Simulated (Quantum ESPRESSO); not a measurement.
## GaP (F-43m): zone-centre phonons

Which modes does GaP (F-43m) have at the zone centre?

Main program and level: Quantum ESPRESSO 7.5; DFT PBE, scalar-relativistic, plane waves, PseudoDojo norm-conserving pseudopotentials.

The experiments to compare with:

For GaP, zinc blende (literature value (Ref. 21), 300 K), “Temperature dependence of the optical phonon reflection band in GaP” (2021, arxiv:2105.06662) quotes earlier work: Raman mode (TO at Gamma) 367.3 cm⁻¹; infrared mode (TO at Gamma) 366.3 ± 0.3 cm⁻¹.

## Step 1: Starting point

It takes space group F-43m (No. 216, cubic). The conventional cell has a = 5.451 Å, b = 5.451 Å, c = 5.451 Å, α = 90.00°, β = 90.00°, γ = 90.00°. Nearest to Ga lie 4 P at 2.36 Å. Nearest to P lie 4 Ga at 2.36 Å. Farther neighbours are not listed.

## Step 2: A probe with smearing

Before anything dear is run, a loose run with smearing shows whether this is a metal and how far the cell is from rest.

probe.in

```
 &control
    calculation='scf',
    prefix='x',
    outdir='./tmp',
    pseudo_dir='./pseudo',
    tprnfor=.true.,
    tstress=.true.,
    verbosity='high',
 /
 &system
    ibrav=0,
    nat=2,
    ntyp=2,
    ecutwfc=88.0,
    occupations='smearing',
    smearing='gaussian',
    degauss=0.01,
 /
 &electrons
    conv_thr=1.0d-07,
    mixing_beta=0.7,
    electron_maxstep=100,
 /
ATOMIC_SPECIES
 Ga     69.7230  Ga.upf
 P      30.9738  P.upf
CELL_PARAMETERS angstrom
    -2.725250000    0.000000000    2.725250000
     0.000000000    2.725250000    2.725250000
    -2.725250000    2.725250000    0.000000000
ATOMIC_POSITIONS crystal
 Ga     0.000000000   0.000000000   0.000000000
 P      0.250000000   0.250000000   0.250000000
K_POINTS automatic
 6 6 6 0 0 0
```

The run is started by

```
OMP_NUM_THREADS=1 mpirun -n 4 pw.x -nk 4 -in probe.in > probe.out
```

The program printed:

```text
[banners, grids, parts of the stress and lines that vanish by symmetry left out]
Program PWSCF v.7.5
     Message from routine setup:
     using ibrav=0 with symmetry is DISCOURAGED, use correct ibrav instead
[...]
kinetic-energy cutoff     =      88.0000  Ry
     charge density cutoff     =     352.0000  Ry
     scf convergence threshold =      1.0E-07
[...]
Exchange-correlation= PBE
                           (   1   4   3   4   0   0   0)
[...]
24 Sym. Ops. (no inversion) found
[...]
(     0          1          0      )
                  (     0          0          1      )
[...]
(  0.0000000  1.0000000  0.0000000 )
                  ( -0.0000000 -0.0000000  1.0000000 )
[...]
(     1          0         -1      )
                  (     0          0         -1      )
[...]
(  0.0000000  1.0000000  0.0000000 )
[...]
(    -1          0          1      )
                  (    -1          0          0      )
[...]
( -0.0000000 -0.0000000  1.0000000 )
                  (  0.0000000 -1.0000000 -0.0000000 )
[...]
number of k points=    16  Gaussian smearing, width (Ry)=  0.0100
[...]
End of self-consistent calculation
[...]
the Fermi energy is     8.1854 ev
!    total energy              =    -166.85631792 Ry
[...]
convergence has been achieved in   6 iterations
[...]
atom    1 type  1   force =     0.00000000   -0.00000000    0.00000000
     atom    2 type  2   force =    -0.00000000    0.00000000   -0.00000000
[...]
Total force =     0.000000     Total SCF correction =     0.000000
[...]
total   stress  (Ry/bohr**3)                   (kbar)     P=       26.48
[...]
XML data file, charge density, pseudopotentials, collected wavefunctions

   JOB DONE.
```

Run time: 2.8 s. Hardware: 4 MPI ranks of Intel Xeon 6975P-C (Granite Rapids), shared host; 10 s of CPU time.

Numbers from this step:

```
volume per atom   : 20.24 Å³
pressure          : 2.648 GPa
gap on the k-mesh : 1.653 eV
```

A gap of 1.7 eV opens on this mesh, so the crystal is taken as an insulator; the start stands at 2.6 GPa.

## Step 3: Relaxation

The relaxation runs at a cutoff a fifth above that of the response, since stress converges more slowly with the basis than frequencies do. Forces and stress are brought to rest with tight thresholds.

relax.in

```
 &control
    calculation='vc-relax',
    prefix='x',
    outdir='./tmp',
    pseudo_dir='./pseudo',
    tprnfor=.true.,
    tstress=.true.,
    forc_conv_thr=2.0d-05,
    etot_conv_thr=1.0d-07,
    nstep=40,
 /
 &system
    ibrav=0,
    nat=2,
    ntyp=2,
    ecutwfc=106,
    occupations='fixed',
    nbnd=11,
 /
 &electrons
    conv_thr=1.0d-11,
    mixing_beta=0.7,
    electron_maxstep=100,
 /
 &ions
 /
 &cell
    press_conv_thr=0.2,
 /
ATOMIC_SPECIES
 Ga     69.7230  Ga.upf
 P      30.9738  P.upf
CELL_PARAMETERS angstrom
    -2.725250000    0.000000000    2.725250000
     0.000000000    2.725250000    2.725250000
    -2.725250000    2.725250000    0.000000000
ATOMIC_POSITIONS crystal
 Ga     0.000000000   0.000000000   0.000000000
 P      0.250000000   0.250000000   0.250000000
K_POINTS automatic
 8 8 8 0 0 0
```

The run is started by

```
OMP_NUM_THREADS=1 mpirun -n 4 pw.x -nk 4 -in relax.in > relax.out
```

The program printed:

```text
[banners, grids, parts of the stress and lines that vanish by symmetry left out]
[banner, memory and clock lines left out]
Program PWSCF v.7.5

[...]
kinetic-energy cutoff     =     106.0000  Ry
     charge density cutoff     =     424.0000  Ry
     scf convergence threshold =      1.0E-11
[...]
energy convergence thresh.=      1.0E-07
     force convergence thresh. =      2.0E-05
     press convergence thresh. =      2.0E-01
     Exchange-correlation= PBE
                           (   1   4   3   4   0   0   0)
[...]
24 Sym. Ops. (no inversion) found
[...]
number of k points=    29
[...]
End of self-consistent calculation
[...]
highest occupied, lowest unoccupied level (ev):     7.6129    9.2576
!    total energy              =    -166.85735736 Ry
[...]
convergence has been achieved in  11 iterations
[...]
atom    1 type  1   force =    -0.00000000    0.00000000   -0.00000000
     atom    2 type  2   force =     0.00000000   -0.00000000    0.00000000
     Total force =     0.000000     Total SCF correction =     0.000000
[...]
total   stress  (Ry/bohr**3)                   (kbar)     P=       26.00
[...]
number of bfgs steps    =   0
[...]
CELL_PARAMETERS (angstrom)
[...]
ATOMIC_POSITIONS (crystal)
Ga               0.0000000000       -0.0000000000        0.0000000000
P                0.2500000000        0.2500000000        0.2500000000
[...]
New effective cutoffs (rho, wfc):  420.13  105.06
[...]
End of self-consistent calculation
[...]
highest occupied, lowest unoccupied level (ev):     7.4402    9.0711
!    total energy              =    -166.85785844 Ry
[...]
convergence has been achieved in   7 iterations
[...]
atom    1 type  1   force =     0.00000000    0.00000000    0.00000000
     atom    2 type  2   force =     0.00000000    0.00000000    0.00000000
     Total force =     0.000000     Total SCF correction =     0.000000
[...]
total   stress  (Ry/bohr**3)                   (kbar)     P=       14.66
[...]
number of bfgs steps    =   1
[...]
CELL_PARAMETERS (angstrom)
[...]
ATOMIC_POSITIONS (crystal)
Ga               0.0000000000       -0.0000000000        0.0000000000
P                0.2500000000        0.2500000000        0.2500000000
[...]
New effective cutoffs (rho, wfc):  416.09  104.05
[...]
End of self-consistent calculation
[...]
highest occupied, lowest unoccupied level (ev):     7.2539    8.8408
!    total energy              =    -166.85809857 Ry
[...]
convergence has been achieved in   8 iterations
[...]
atom    1 type  1   force =     0.00000000    0.00000000    0.00000000
     atom    2 type  2   force =     0.00000000    0.00000000   -0.00000000
     Total force =     0.000000     Total SCF correction =     0.000000
[...]
total   stress  (Ry/bohr**3)                   (kbar)     P=        2.98
[...]
number of bfgs steps    =   2
[...]
CELL_PARAMETERS (angstrom)
[...]
ATOMIC_POSITIONS (crystal)
[...]
New effective cutoffs (rho, wfc):  415.06  103.79
[...]
End of self-consistent calculation
[...]
highest occupied, lowest unoccupied level (ev):     7.2064    8.7665
!    total energy              =    -166.85810953 Ry
[...]
convergence has been achieved in   7 iterations
[...]
atom    1 type  1   force =    -0.00000000    0.00000000   -0.00000000
     atom    2 type  2   force =     0.00000000   -0.00000000    0.00000000
     Total force =     0.000000     Total SCF correction =     0.000000
[...]
total   stress  (Ry/bohr**3)                   (kbar)     P=        0.09
[...]
number of bfgs steps    =   3
[...]
CELL_PARAMETERS (angstrom)
[...]
ATOMIC_POSITIONS (crystal)
[...]
New effective cutoffs (rho, wfc):  415.02  103.78
[...]
End of self-consistent calculation
[...]
highest occupied, lowest unoccupied level (ev):     7.2048    8.7640
!    total energy              =    -166.85810955 Ry
[...]
convergence has been achieved in   6 iterations
[...]
atom    1 type  1   force =    -0.00000000   -0.00000000    0.00000000
     atom    2 type  2   force =    -0.00000000   -0.00000000    0.00000000
     Total force =     0.000000     Total SCF correction =     0.000000
[...]
total   stress  (Ry/bohr**3)                   (kbar)     P=        0.00
[...]
bfgs converged in   5 scf cycles and   4 bfgs steps
[...]
End of BFGS Geometry Optimization
     Final enthalpy           =    -166.8581095461 Ry
     File ./tmp/x.bfgs deleted, as requested
[...]
CELL_PARAMETERS (angstrom)
[...]
ATOMIC_POSITIONS (crystal)
Ga              -0.0000000000        0.0000000000        0.0000000000
P                0.2500000000        0.2500000000        0.2500000000
[...]
Final scf calculation at the relaxed structure.
[...]
kinetic-energy cutoff     =     106.0000  Ry
     charge density cutoff     =     424.0000  Ry
     scf convergence threshold =      1.0E-13
[...]
press convergence thresh. =      2.0E-01
     Exchange-correlation= PBE
                           (   1   4   3   4   0   0   0)
[...]
24 Sym. Ops. (no inversion) found
[...]
number of k points=    29
[...]
End of self-consistent calculation
[...]
highest occupied, lowest unoccupied level (ev):     7.2048    8.7640
!    total energy              =    -166.85811476 Ry
[...]
convergence has been achieved in  12 iterations
[...]
atom    1 type  1   force =     0.00000000   -0.00000000   -0.00000000
     atom    2 type  2   force =    -0.00000000    0.00000000   -0.00000000
     Total force =     0.000000     Total SCF correction =     0.000000
[...]
total   stress  (Ry/bohr**3)                   (kbar)     P=       -0.02
[...]
XML data file, charge density, pseudopotentials, collected wavefunctions
```

It took 28 s on 4 MPI ranks; 1.9 min of CPU time.

Step by step:

```csv
step,energy less that of the first step (eV),largest force (eV/Å),pressure (GPa),volume (Å³)
1,0.0000,0.0000,2.60,40.48
2,-0.0068,0.0000,1.47,41.02
3,-0.0101,0.0000,0.30,41.62
4,-0.0102,0.0000,0.01,41.77
5,-0.0102,0.0000,0.00,41.78
6,-0.0103,0.0000,0.00,41.78
```

```csv
"conventional cell, symmetrised",before,after,change
a (Å),5.451,5.508,+1.1 %
b (Å),5.451,5.508,+1.1 %
c (Å),5.451,5.508,+1.1 %
volume (Å³/atom),20.24,20.89,+3.2 %
```

Final coordinates:

```
Ga P
1.0
    -2.75408    0.00000    2.75408
     0.00000    2.75408    2.75408
    -2.75408    2.75408    0.00000
Ga P
1 1
Cartesian
  0.0000 0.0000 0.0000
  -1.3770 1.3770 1.3770
```

The last row of the table of steps is pw.x's closing run on a basis chosen anew for the final cell, so its energy can jump.

Numbers from this step:

| Property | Result |
| --- | --- |
| volume per atom | 20.89 Å³ |
| pressure | -0.002 GPa |
| gap on the k-mesh | 1.559 eV |

The volume changes by +3.2 % from the cell with which this run began.

## Step 4: Ground state

Perturbation theory inherits every error of the wavefunctions, so the threshold is set near the limit of the arithmetic. With a gap, occupations are fixed, which also allows the response to an electric field.

scf.in

```
 &control
    calculation='scf',
    prefix='x',
    outdir='./tmp',
    pseudo_dir='./pseudo',
    tprnfor=.true.,
    tstress=.true.,
 /
 &system
    ibrav=0,
    nat=2,
    ntyp=2,
    ecutwfc=88.0,
    occupations='fixed',
    nbnd=11,
 /
 &electrons
    conv_thr=1.0d-12,
    mixing_beta=0.7,
    electron_maxstep=100,
 /
ATOMIC_SPECIES
 Ga     69.7230  Ga.upf
 P      30.9738  P.upf
CELL_PARAMETERS angstrom
    -2.754080363    0.000000000    2.754080363
     0.000000000    2.754080363    2.754080363
    -2.754080363    2.754080363    0.000000000
ATOMIC_POSITIONS crystal
 Ga     0.000000000   0.000000000   0.000000000
 P      0.250000000   0.250000000   0.250000000
K_POINTS automatic
 8 8 8 0 0 0
```

The run is started by

```
OMP_NUM_THREADS=1 mpirun -n 4 pw.x -nk 4 -in scf.in > scf.out
```

The program printed:

```text
[banners, grids, parts of the stress and lines that vanish by symmetry left out]
[banner, memory and clock lines left out]
Program PWSCF v.7.5

[...]
kinetic-energy cutoff     =      88.0000  Ry
     charge density cutoff     =     352.0000  Ry
     scf convergence threshold =      1.0E-12
[...]
Exchange-correlation= PBE
                           (   1   4   3   4   0   0   0)
[...]
24 Sym. Ops. (no inversion) found
[...]
number of k points=    29
[...]
End of self-consistent calculation
[...]
highest occupied, lowest unoccupied level (ev):     7.2048    8.7641
!    total energy              =    -166.85808465 Ry
[...]
convergence has been achieved in  11 iterations
[...]
atom    1 type  1   force =     0.00000000    0.00000000   -0.00000000
     atom    2 type  2   force =    -0.00000000   -0.00000000    0.00000000
     Total force =     0.000000     Total SCF correction =     0.000000
[...]
total   stress  (Ry/bohr**3)                   (kbar)     P=        0.03
[...]
XML data file, charge density, pseudopotentials, collected wavefunctions
```

Wall time 5.8 s (4 MPI ranks).

Read from the output:

* pressure: 0.003000 GPa

The cell stands at 0.0030 GPa, close enough for phonons.

[end of part 1 of 5]

[Host names and launcher messages were left out of these logs when they were recorded.]

[Logs are printed without paths, hosts, clocks, repeated set-up lines and the standing remarks that a program may print on its own settings, such as how far it seeks lower states.]

[Hosts, paths, dates, database ids (printed as entryN), source tags and the programs' standing remarks are cut or masked in the printed files.]
